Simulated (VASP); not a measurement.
# C (Fd-3m) in VASP: further runs, part 2 of 2

VASP 6.6.1. Earlier steps stand in the parts before.

## (4) Single point, HSE06

The input, POSCAR:

```
C
1.0
    0.0000000000      1.7833700000      1.7833700000
    1.7833700000      0.0000000000      1.7833700000
    1.7833700000      1.7833700000      0.0000000000
C
2
Direct
    0.7500000000      0.7500000000      0.7500000000
    0.5000000000      0.5000000000      0.5000000000
```

The input, INCAR.step1:

```
PREC     = Accurate       # precision mode
ENCUT    = 250            # plane-wave cutoff, eV
EDIFF    = 1E-5           # SCF threshold, eV
ISMEAR   = 0              # smearing method
SIGMA    = 0.01           # smearing width, eV
LREAL    = False          # projectors in reciprocal space
LASPH    = True           # aspherical terms in the spheres
NELM     = 100            # most SCF steps
ALGO     = Normal         # electronic algorithm
ISIF     = 2              # what is computed and relaxed
LWAVE    = True           # write WAVECAR
LCHARG   = False          # write CHGCAR
NKRED    = 1            
NBANDS   = 12             # bands
GGA      = PE             # functional
```

The input, INCAR.step2:

```
PREC     = Accurate       # precision mode
ENCUT    = 250            # plane-wave cutoff, eV
EDIFF    = 1E-6           # SCF threshold, eV
ISMEAR   = 0              # smearing method
SIGMA    = 0.01           # smearing width, eV
LREAL    = False          # projectors in reciprocal space
LASPH    = True           # aspherical terms in the spheres
NELM     = 100            # most SCF steps
ALGO     = Normal         # electronic algorithm
ISIF     = 2              # what is computed and relaxed
LWAVE    = False          # write WAVECAR
LCHARG   = False          # write CHGCAR
GGA      = PE             # functional
LHFCALC  = True           # exact exchange
HFSCREEN = 0.2            # screening, 1/A
PRECFOCK = Fast         
NKRED    = 1            
NBANDS   = 12             # bands
ISTART   = 1
```

The input, KPOINTS:

```
Automatic mesh
0
Gamma
  5 5 5
```

Potentials or basis: VASP PAW PBE potentials, release 64 (C).

The run is started by

```
> cat potpaw_PBE.64/C/POTCAR > POTCAR
> cp INCAR.step1 INCAR
> mpirun -np 1 vasp_std > vasp.out
> cp INCAR.step2 INCAR
> mpirun -np 1 vasp_std > vasp.out
```

OUTCAR:

```text
PREC = Accurate
   ENCUT = 250
   EDIFF = 1E-6
   ISMEAR = 0
   LREAL = False
   LASPH = True
   NELM = 100
   ISIF = 2
   GGA = PE
   LHFCALC = True
   HFSCREEN = 0.2
   PRECFOCK = Fast
   NKRED = 1
   ISTART = 1

 Found     10 irreducible k-points:

 Following reciprocal coordinates:
            Coordinates               Weight
  0.000000  0.000000  0.000000      1.000000
  0.200000  0.000000  0.000000      8.000000
  0.400000  0.000000  0.000000      8.000000
  0.200000  0.200000  0.000000      6.000000
  0.400000  0.200000  0.000000     24.000000
 -0.400000  0.200000  0.000000     24.000000
   k-points           NKPTS =     10   k-points in BZ     NKDIM =    125   number of bands    NBANDS=     12
   number of dos      NEDOS =    301   number of ions     NIONS =      2
   total plane-waves  NPLWV =   2744
   dimension x,y,z NGX =    14 NGY =   14 NGZ =   14
   dimension x,y,z NGXF=    28 NGYF=   28 NGZF=   28
   ions per type =               2
   NGX,Y,Z   is equivalent  to a cutoff of   9.23,  9.23,  9.23 a.u.
   NGXF,Y,Z  is equivalent  to a cutoff of  18.46, 18.46, 18.46 a.u.
 SYSTEM =  unknown system
   PREC   = accura    normal or accurate (medium, high low for compatibility)
   ISTART =      1    job   : 0-new  1-cont  2-samecut
   ICHARG =      0    charge: 1-file 2-atom 10-const
   ISPIN  =      1    spin polarized calculation?
   LNONCOLLINEAR =      F non collinear calculations
   LSORBIT =      F    spin-orbit coupling
   LASPH  =      T    aspherical Exc in radial PAW
   ENCUT  =  250.0 eV  18.37 Ry    4.29 a.u.   3.25  3.25  3.25*2*pi/ulx,y,z
   NELM   =    100;   NELMIN=  2; NELMDL=  0     # of ELM steps
   EDIFF  = 0.1E-05   stopping-criterion for ELM
   LREAL  =      F    real-space projection
   EDIFFG = 0.1E-04   stopping-criterion for IOM
   NSW    =      0    number of steps for IOM
   IBRION =     -1    ionic relax: 0-MD 1-quasi-New 2-CG
   NFREE  =      0    steps in history (QN), initial steepest desc. (CG)
   ISIF   =      2    stress and relaxation
   ISYM   =      3    0-nonsym 1-usesym 2-fastsym
   POTIM  = 0.5000    time-step for ionic-motion
   TEBEG  =    0.0;   TEEND  =   0.0 temperature during run
   PSTRESS=    0.0 pullay stress
   NELECT =       8.0000    total number of electrons
   NUPDOWN=      -1.0000    fix difference up-down
   EMIN   =  10.00;   EMAX   =-10.00  energy-range for DOS
   EFERMI =   0.00;   METHOD = LEGACY
   ISMEAR =     0;   SIGMA  =   0.01  broadening in eV -4-tet -1-fermi 0-gaus
[... 28 lines left out ...]
 NGX is ok and might be reduce to    14
  NGX = 10; NGY = 10; NGZ = 10

 number of electron       8.0000000 magnetization

 Free energy of the ion-electron system (eV)
  ---------------------------------------------------
  ext. energy  EPLUGINS =         0.00000000
  ---------------------------------------------------
  free energy    TOTEN  =       -21.34128144 eV

  energy without entropy =      -21.34128144  energy(sigma->0) =      -21.34128144

 E-fermi :   9.1521     XC(G=0): -10.8162

 val. band max:        9.0961391336   @ k =   0.0000   0.0000   0.0000
 cond. band min:      14.5121567833   @ k =   0.4000   0.4000   0.0000
 fundamental gap:      5.4160176496
 Fermi energy:         9.1520659016

 k-point     1 :       0.0000    0.0000    0.0000
  band No.  band energies     occupation
      1     -14.5089      2.00000
      2       9.0961      2.00000
      3       9.0961      2.00000
      4       9.0961      2.00000
      5      16.4450      0.00000
      6      16.4450      0.00000
      7      16.4450      0.00000
      8      24.2344      0.00000
      9      29.9470      0.00000
     10      37.4965      0.00000
     11      37.4965      0.00000
     12      38.5273      0.00000
[... 61 lines left out ...]
 k-point     6 :      -0.4000    0.2000    0.0000
  band No.  band energies     occupation
      1      -7.6248      2.00000
      2      -4.2401      2.00000
      3       2.1958      2.00000
      4       5.0158      2.00000
      5      17.9370      0.00000
      6      22.3988      0.00000
      7      23.1766      0.00000
      8      27.1165      0.00000
      9      30.0728      0.00000
     10      35.0428      0.00000
     11      37.2277      0.00000
     12      41.0710      0.00000

 [... further k-points ...]

------------------------ aborting loop because EDIFF is reached ----------------------------------------

  FORCE on cell =-STRESS in cart. coord.  units (eV):
  Direction    XX          YY          ZZ          XY          YZ          ZX
  --------------------------------------------------------------------------------------
  -------------------------------------------------------------------------------------
  Total       -3.7914935     -3.7914935     -3.7914935      0.0000000      0.0000000      0.0000000
  in kB     -535.5087034   -535.5087034   -535.5087034      0.0000000      0.0000000      0.0000000
  external PRESSURE =    -535.5087034 kB  Pullay stress =       0.0000000 kB

 VOLUME and BASIS-vectors are now :
 -----------------------------------------------------------------------------
  energy-cutoff  :      250.00
  volume of cell :       11.34
      direct lattice vectors                 reciprocal lattice vectors
     0.000000000  1.783370000  1.783370000    -0.280368067  0.280368067  0.280368067
     1.783370000  0.000000000  1.783370000     0.280368067 -0.280368067  0.280368067
     1.783370000  1.783370000  0.000000000     0.280368067  0.280368067 -0.280368067

 POSITION                                       TOTAL-FORCE (eV/Angst)
 -----------------------------------------------------------------------------------
      2.67505      2.67505      2.67505         0.000000      0.000000      0.000000
      1.78337      1.78337      1.78337        -0.000000     -0.000000     -0.000000
 -----------------------------------------------------------------------------------
    total drift:                                0.000000      0.000000      0.000000

  FREE ENERGIE OF THE ION-ELECTRON SYSTEM (eV)
  ---------------------------------------------------
  free  energy   TOTEN  =       -21.3412814396 eV

  energy  without entropy=      -21.3412814396  energy(sigma->0) =      -21.34128144
```

OUTCAR.step1:

```text
PREC = Accurate
   ENCUT = 250
   EDIFF = 1E-5
   ISMEAR = 0
   LREAL = False
[... 204 lines left out ...]
      2.67505      2.67505      2.67505         0.000000      0.000000      0.000000
      1.78337      1.78337      1.78337        -0.000000     -0.000000     -0.000000
 -----------------------------------------------------------------------------------
    total drift:                               -0.000000      0.000000     -0.000000

  FREE ENERGIE OF THE ION-ELECTRON SYSTEM (eV)
  ---------------------------------------------------
  free  energy   TOTEN  =       -18.3664654022 eV

  energy  without entropy=      -18.3664654022  energy(sigma->0) =      -18.36646540
```

Wall time 11 s (1 thread of Intel Xeon 6975P-C (Granite Rapids), shared host); peak memory 0.2 GiB.

The run converged, but a check on its numbers failed (symmetry, net force, bounds or a known fault of this set-up), so they aren't taken as properties of the crystal.

Caveat: the k mesh is coarse (spacing up to 0.61 Å⁻¹), so the values aren't converged, least of all with exact exchange; the cutoff lies under the usual one of these potentials, so the numbers hold a large basis-set error; the pressure on the cell as given is tens of GPa; the PAW data sets were made with another functional, which shifts forces and pressure a little; an odd mesh through Γ misses points on the zone boundary, where band edges often lie.

## (5) The reference run

An earlier run on the cell as given: functional PBE; potentials or basis VASP PAW PBE potentials, release 64 (C); cutoff 520 eV; k mesh 13 × 13 × 13; occupations fermi-dirac, width 0.05 eV; no spin polarisation.

- Pressure: 2.5 GPa
- Band gap on the k mesh: 4.14 eV, indirect (least direct gap 5.59 eV)

## (6) How close it comes

Step 2. The cell as given is a measured one (5.67 Å³/atom); revPBE+D4 puts the equilibrium volume -1.5 % from it, thermal expansion not counted.
